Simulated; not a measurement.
# GaAs (F-43m): a series of runs, part 2 of 2

## Step 5: Single point, RPBE+D3(BJ), 21.23 Å³/atom (volume scaled by 0.94)

Contents of input.yaml:

```yaml
crystal:
  lattice:
    - [0.0, 2.7691429914, 2.7691429914]
    - [2.7691429914, 0.0, 2.7691429914]
    - [2.7691429914, 2.7691429914, 0.0]
  atoms:
    - { symbol: As, position: [0.75, 0.75, 0.75] }
    - { symbol: Ga, position: [0.0, 0.0, 0.0] }
hamiltonian:
  xc: rpbe
  pseudopotentials: { kind: paw }
  dispersion: d3bj
kpoints:
  mp_grid: { grid: [8, 8, 8] }
scf:
  occupations: { method: fermi_dirac, width: 0.05 }
output:
  forces: true
  stress: true
  eigenvalues: true
```

Command:

```
dft run input.yaml --threads 2 --pin off --max-ram 5120MiB --backend cpu --events-out ev --progress --plain --runs-dir out
```

Run time: 1 s. Hardware: 2 threads of Arm Neoverse V2, shared host; peak memory 0.32 GiB.

The run converged. Its results:

```
Free energy            : -8654.0976 eV
Pressure               : -1.8 GPa
Band gap on the k mesh : 1.11 eV, direct
```

Caveat: the PAW data sets come from PBE, with cores solved anew for the run's functional, which leaves a small shift of forces and pressure.

## Step 6: Single point, RPBE+D3(BJ), 21.69 Å³/atom (volume scaled by 0.96)

Changes to input.yaml since step 5:

```diff
@@ -2,5 +2,5 @@
   lattice:
-    - [0.0, 2.7691429914, 2.7691429914]
-    - [2.7691429914, 0.0, 2.7691429914]
-    - [2.7691429914, 2.7691429914, 0.0]
+    - [0.0, 2.7886446409, 2.7886446409]
+    - [2.7886446409, 0.0, 2.7886446409]
+    - [2.7886446409, 2.7886446409, 0.0]
   atoms:
```

Potentials or basis: built-in PAW.

Command:

```
dft run input.yaml --threads 2 --pin off --max-ram 5120MiB --backend cpu --events-out ev --progress --plain --runs-dir out
```

Run time: 1 s. Hardware: 2 threads of Arm Neoverse V2, shared host; peak memory 0.32 GiB.

It converged, with:

| Property | Result |
| --- | --- |
| Free energy | -8654.0833 eV |
| Pressure | -3.3 GPa |
| Band gap on the k mesh | 0.95 eV, direct |

Caveat: the PAW data sets come from PBE, with cores solved anew for the run's functional, which leaves a small shift of forces and pressure.

## Step 7: Single point, RPBE+D3(BJ), 22.14 Å³/atom (volume scaled by 0.98)

Changes to input.yaml since step 6:

```diff
@@ -2,5 +2,5 @@
   lattice:
-    - [0.0, 2.7886446409, 2.7886446409]
-    - [2.7886446409, 0.0, 2.7886446409]
-    - [2.7886446409, 2.7886446409, 0.0]
+    - [0.0, 2.8078772807, 2.8078772807]
+    - [2.8078772807, 0.0, 2.8078772807]
+    - [2.8078772807, 2.8078772807, 0.0]
   atoms:
```

Command:

```
dft run input.yaml --threads 2 --pin off --max-ram 5120MiB --backend cpu --events-out ev --progress --plain --runs-dir out
```

Wall time 1 s (2 threads of Arm Neoverse V2, shared host); peak memory 0.32 GiB.

The run converged. Its results:

| Property | Result |
| --- | --- |
| Free energy | -8654.0611 eV |
| Pressure | -4.6 GPa |
| Band gap on the k mesh | 0.79 eV, direct |

Caveat: the PAW data sets come from PBE, with cores solved anew for the run's functional, which leaves a small shift of forces and pressure.

## Step 8: Single point, RPBE+D3(BJ), 22.59 Å³/atom

Changes to input.yaml since step 7:

```diff
@@ -2,5 +2,5 @@
   lattice:
-    - [0.0, 2.8078772807, 2.8078772807]
-    - [2.8078772807, 0.0, 2.8078772807]
-    - [2.8078772807, 2.8078772807, 0.0]
+    - [0.0, 2.82685, 2.82685]
+    - [2.82685, 0.0, 2.82685]
+    - [2.82685, 2.82685, 0.0]
   atoms:
```

Command:

```
dft run input.yaml --threads 2 --pin off --max-ram 5120MiB --backend cpu --events-out ev --progress --plain --runs-dir out
```

Run time: 1 s. Hardware: 2 threads of Arm Neoverse V2, shared host; peak memory 0.32 GiB.

Results (log left out):

* Free energy: -8654.0319 eV
* Pressure: -5.7 GPa
* Band gap on the k mesh: 0.64 eV, direct

Caveat: the PAW data sets come from PBE, with cores solved anew for the run's functional, which leaves a small shift of forces and pressure.

## Step 9: Single point, RPBE+D3(BJ), 23.04 Å³/atom (volume scaled by 1.02)

Changes to input.yaml since step 8:

```diff
@@ -2,5 +2,5 @@
   lattice:
-    - [0.0, 2.82685, 2.82685]
-    - [2.82685, 0.0, 2.82685]
-    - [2.82685, 2.82685, 0.0]
+    - [0.0, 2.8455714065, 2.8455714065]
+    - [2.8455714065, 0.0, 2.8455714065]
+    - [2.8455714065, 2.8455714065, 0.0]
   atoms:
```

Potentials or basis: built-in PAW.

Command:

```
dft run input.yaml --threads 2 --pin off --max-ram 5120MiB --backend cpu --events-out ev --progress --plain --runs-dir out
```

Run time: 1 s. Hardware: 2 threads of Arm Neoverse V2, shared host; peak memory 0.32 GiB.

Results (log left out):

```yaml
Free_energy: -8653.9966 eV
Pressure: -6.8 GPa
Band_gap_on_the_k_mesh: 0.49 eV, direct
```

Caveat: the PAW data sets come from PBE, with cores solved anew for the run's functional, which leaves a small shift of forces and pressure.

## Step 10: Single point, RPBE+D3(BJ), 23.49 Å³/atom (volume scaled by 1.04)

Changes to input.yaml since step 9:

```diff
@@ -2,5 +2,5 @@
   lattice:
-    - [0.0, 2.8455714065, 2.8455714065]
-    - [2.8455714065, 0.0, 2.8455714065]
-    - [2.8455714065, 2.8455714065, 0.0]
+    - [0.0, 2.8640496607, 2.8640496607]
+    - [2.8640496607, 0.0, 2.8640496607]
+    - [2.8640496607, 2.8640496607, 0.0]
   atoms:
@@ -20 +20,5 @@
   eigenvalues: true
+  write_density: true
+  write_potential: true
+  elf: true
+  volumetric_format: npy
```

Command:

```
dft run input.yaml --threads 2 --pin off --max-ram 5120MiB --backend cpu --events-out ev --progress --plain --runs-dir out
```

It took 1.4 s on 2 threads of Arm Neoverse V2, shared host; peak memory 0.33 GiB.

The run converged. Its results:

- Free energy: -8653.9557 eV
- Pressure: -7.7 GPa
- Band gap on the k mesh: 0.35 eV, direct

Caveat: the PAW data sets come from PBE, with cores solved anew for the run's functional, which leaves a small shift of forces and pressure.

## Step 11: Single point, RPBE+D3(BJ), 23.94 Å³/atom (volume scaled by 1.06)

Changes to input.yaml since step 10:

```diff
@@ -2,5 +2,5 @@
   lattice:
-    - [0.0, 2.8640496607, 2.8640496607]
-    - [2.8640496607, 0.0, 2.8640496607]
-    - [2.8640496607, 2.8640496607, 0.0]
+    - [0.0, 2.8822925071, 2.8822925071]
+    - [2.8822925071, 0.0, 2.8822925071]
+    - [2.8822925071, 2.8822925071, 0.0]
   atoms:
```

Command:

```
dft run input.yaml --threads 2 --pin off --max-ram 5120MiB --backend cpu --events-out ev --progress --plain --runs-dir out
```

Run time: 1.4 s. Hardware: 2 threads of Arm Neoverse V2, shared host; peak memory 0.33 GiB.

The run converged. Its results:

```yaml
Free_energy: -8653.9101 eV
Pressure: -8.5 GPa
Band_gap_on_the_k_mesh: 0.21 eV, direct
```

Caveat: the PAW data sets come from PBE, with cores solved anew for the run's functional, which leaves a small shift of forces and pressure.

## Step 12: Equation of state, RPBE+D3(BJ)

Potentials or basis: built-in PAW.

No new run: the results of the series are fitted here.

What came out:

| Quantity | Value |
| --- | --- |
| Equilibrium volume | 20.75 Å³/atom (rough: see the caveat) |
| Bulk modulus | 82 GPa (rough) |

Energy against volume, from the lowest point:
```
volume (Å³/atom)  energy (meV/atom)
          21.234               0.00
          21.686               7.16
          22.138              18.26
          22.590              32.83
          23.041              50.51
          23.493              70.93
          23.945              93.75
```

Caveat: the potentials were made for another functional, which shifts forces and pressure; the minimum lies near or beyond the end of the volumes run.

## Step 13: The runs side by side

| task | level | spin | k mesh | smearing | points for each segment of the path | atoms under strain | gap on the mesh (eV) | pressure (GPa) |
| --- | --- | --- | --- | --- | --- | --- | --- | --- |
| band structure | LDA | off | 8 × 8 × 8 | fermi-dirac 0.05 eV | 14 | - | 0.28 | -1.9 |
| elastic constants | PBE | off | 7 × 7 × 7 | fixed | - | clamped | 0.51 | 3.3 |
| band structure | PBEsol | SOC, no magnetisation | 8 × 8 × 8 | fermi-dirac 0.05 eV | 14 | - | 0.33 | 0.2 |
| equation of state | RPBE+D3(BJ) | off | 8 × 8 × 8 | fermi-dirac 0.05 eV | - | - | - | - |

Alike in all rows: potentials or basis built-in PAW; cell as given; cutoff (eV) 420.

The pressure there spans -1.9 GPa (LDA) to 3.3 GPa (PBE); a positive pressure means that this level wants a larger cell, a negative one a smaller.

Caveats: the PAW data sets come from PBE, with cores solved anew for the run's functional, which leaves a small shift of forces and pressure (some runs); the cell is more than 3 GPa from zero pressure, which shifts response properties (some runs); odd divisions of the mesh miss points on the zone boundary, where band edges often lie, so the gap on the mesh can be too wide (some runs); the potentials were made for another functional, which shifts forces and pressure (some runs); the minimum lies near or beyond the end of the volumes run (some runs).

Total energies depend on the potentials used, so only differences within one code and one set of settings carry meaning.

## Step 14: How close it comes

Step 2. Against the measured gap of GaAs, 1.418 eV (direct; 300 K; “Evidence of valence band perturbations in GaAsN/GaAs(001): A combined variable-angle spectroscopic ellipsometry and modulated photoreflectance investigation”, 2008, arxiv:0805.2212), the calculated 0.28 eV is off by -1.13 eV. So large a miss can be the level of theory's own, or it may mean another phase, state or a wrong row. 3 values of this kind are on record (1.412 to 1.51 eV); this one was drawn at random among those near their median, those with a stated uncertainty first. Spin-orbit coupling on As, Ga is left out. The value is that of LDA, without temperature or zero-point motion. Semilocal functionals fall short of measured gaps as a rule.

Step 3. Against the measured gap of GaAs, 1.418 eV (direct; 300 K; “Evidence of valence band perturbations in GaAsN/GaAs(001): A combined variable-angle spectroscopic ellipsometry and modulated photoreflectance investigation”, 2008, arxiv:0805.2212), the calculated 0.51 eV is off by -0.90 eV. 3 values of this kind are on record (1.412 to 1.51 eV); this one was drawn at random among those near their median, those with a stated uncertainty first. Spin-orbit coupling on As, Ga is left out. The value is that of PBE, without temperature or zero-point motion. Semilocal functionals fall short of measured gaps as a rule.

Step 4. A measured gap of GaAs is 1.418 eV (direct; 300 K; “Evidence of valence band perturbations in GaAsN/GaAs(001): A combined variable-angle spectroscopic ellipsometry and modulated photoreflectance investigation”, 2008, arxiv:0805.2212); the calculated 0.33 eV misses it by -1.09 eV. So large a miss can be the level of theory's own, or it may mean another phase, state or a wrong row. 3 values of this kind are on record (1.412 to 1.51 eV); this one was drawn at random among those near their median, those with a stated uncertainty first. The value is that of PBEsol, without temperature or zero-point motion. Semilocal functionals fall short of measured gaps as a rule.
